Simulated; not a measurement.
Crystal: TlCl.

```
CELL_PARAMETERS angstrom
3.83400 0.00000 0.00000
0.00000 3.83400 0.00000
0.00000 0.00000 3.83400
ATOMIC_POSITIONS crystal
Tl 0.00000 0.00000 0.00000
Cl 0.50000 0.50000 0.50000
```

* Program: an electronic-structure code
* Task: relaxation of cell and atoms
* Functional: RPBE
* Dispersion: D3(BJ)
* Potentials or basis: all-electron LAPW, scalar-relativistic
* Basis error allowed: 0.001 eV/atom
* k mesh: 7 × 7 × 7
* Occupations: fermi-dirac, width 0.05 eV
* Spin: no spin polarisation

At the start: volume 28.18 Å³/atom.

Task: Where does the relaxation end?

Result: Over 6 steps the energy falls by 204.0 meV/atom and the volume is 21.63 Å³/atom (-23.3 %); space group Pm-3m (No. 221, to 0.05 Å).

Step by step:
```csv
step,energy change (eV),largest force (eV/Å),volume (Å³)
1,0.0000,0.0000,56.36
2,-0.2684,0.0000,49.87
3,-0.4065,0.0000,42.65
4,-0.4078,0.0000,43.47
5,-0.4081,0.0000,43.25
6,-0.4081,0.0000,43.25
```

Final structure:
```
Tl Cl
1.0
     3.51028    0.00000    0.00000
     0.00000    3.51028    0.00000
     0.00000    0.00000    3.51028
Tl Cl
1 1
Direct
  0.00000 0.00000 0.00000
  0.50000 0.50000 0.50000
```

Caveat: the volume moved by over 15 %; the volume moved by -23 % from the deposited cell, more than functionals usually miss.

Run time: the RPBE+D3(BJ) cell relaxation behind this (2 atoms in its input) took 15 s on one thread of Arm Neoverse V2, with a peak memory of 0.27 GiB. Command: `dft run input.yaml --threads 1 --pin off --max-ram 3072MiB --backend cpu --events-out ev --progress --plain --runs-dir out`. The host was shared with other jobs. The program was a development build.
